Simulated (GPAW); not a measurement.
MnS: relaxation of cell and atoms with RPBE+D4

Crystal: MnS.

```
Mn S
1.0
     0.00000    2.47346    2.47346
     2.47346    0.00000    2.47346
     2.47346    2.47346    0.00000
Mn S
1 1
Cartesian
  0.0000 0.0000 0.0000
  3.7102 3.7102 3.7102
```

The cell is a database's computed one.

- Program: GPAW 26.7.0
- Task: relaxation of cell and atoms
- Functional: RPBE
- Dispersion: D4
- Potentials or basis: the program's PAW data sets (release 1.2.1) made for this functional
- Cutoff: 600 eV
- Basis: pw
- k mesh: 9 × 9 × 9
- Occupations: fermi-dirac, width 0.05 eV
- Spin: collinear spin, ferromagnetic start
- Starting moments: [4.0, 0.0] μB
- Maxiter: 150
- Optimizer: BFGS
- Fmax: 0.02 eV/Å
- Max steps: 40
- Convergence: density=1e-05 forces=0.0001

```yaml
Relaxed_volume: 14.75 Å³/atom
Relaxed_cell: a = 3.468 Å, b = 3.468 Å, c = 3.468 Å, α = 60.00°, β = 60.00°, γ = 60.00°
Space_group_after_relaxing_to_0.05_Å: F-43m (No. 216)
Energy_gained_by_relaxing: 4.1 meV/atom
Ionic_steps: 3
Pressure_after_relaxing: 0.1 GPa
Band_gap_on_the_k_mesh: none (metal or under the smearing width)
Net_moment: 0.17 μB per cell
Site_moments: Mn +0.16; S -0.00 μB
Dispersion_energy_per_atom: -0.982 eV
```

The path:
```csv
step,energy change (eV),largest force (eV/Å),pressure (GPa),volume (Å³)
1,0.0000,0.0000,-3.53,30.27
2,-0.0040,0.0000,-2.56,30.05
3,-0.0082,0.0000,0.09,29.50
```

Final structure:
```xyz
2
Lattice="0.0000 2.4525 2.4525 2.4525 0.0000 2.4525 2.4525 2.4525 0.0000" Properties=species:S:1:pos:R:3 pbc="T T T"
Mn    0.0000    0.0000    0.0000
S     3.6788    3.6788    3.6788
```

Levels at points of the mesh, in eV from the Fermi level:
Spin up:
| k point | band 7 | band 8 | band 9 | band 10 | band 11 | band 12 | band 13 | band 14 | band 15 | band 16 |
| --- | --- | --- | --- | --- | --- | --- | --- | --- | --- | --- |
| (0.00, 0.00, 0.00) | -4.83 | -4.83 | -0.92 | -0.92 | 3.89 | 3.89 | 3.89 | 3.94 | 7.89 | 7.89 |
Spin down:
| k point | band 7 | band 8 | band 9 | band 10 | band 11 | band 12 | band 13 | band 14 |
| --- | --- | --- | --- | --- | --- | --- | --- | --- |
| (0.00, 0.00, 0.00) | -4.79 | -4.79 | -0.72 | -0.72 | 3.95 | 3.95 | 3.95 | 3.97 |

Run time: 3.8 min on 1 thread of Arm Neoverse V1, on a shared host, peak memory 0.29 GiB.

Caveat: each step starts from the last one's moments, so a moment once lost doesn't come back; the real-space grid changes only in steps as the cell moves; the moment fell far below its start of 4 μB, so a state of higher moment may lie lower in energy; semilocal functionals often make such compounds metallic where correlation or magnetic order opens a gap, which also shifts bond lengths; pairwise dispersion overbinds metals, which lowers pressure and volume. With open d or f shells a metallic result of RPBE can be an artefact of self-interaction; +U or a hybrid may open a gap.
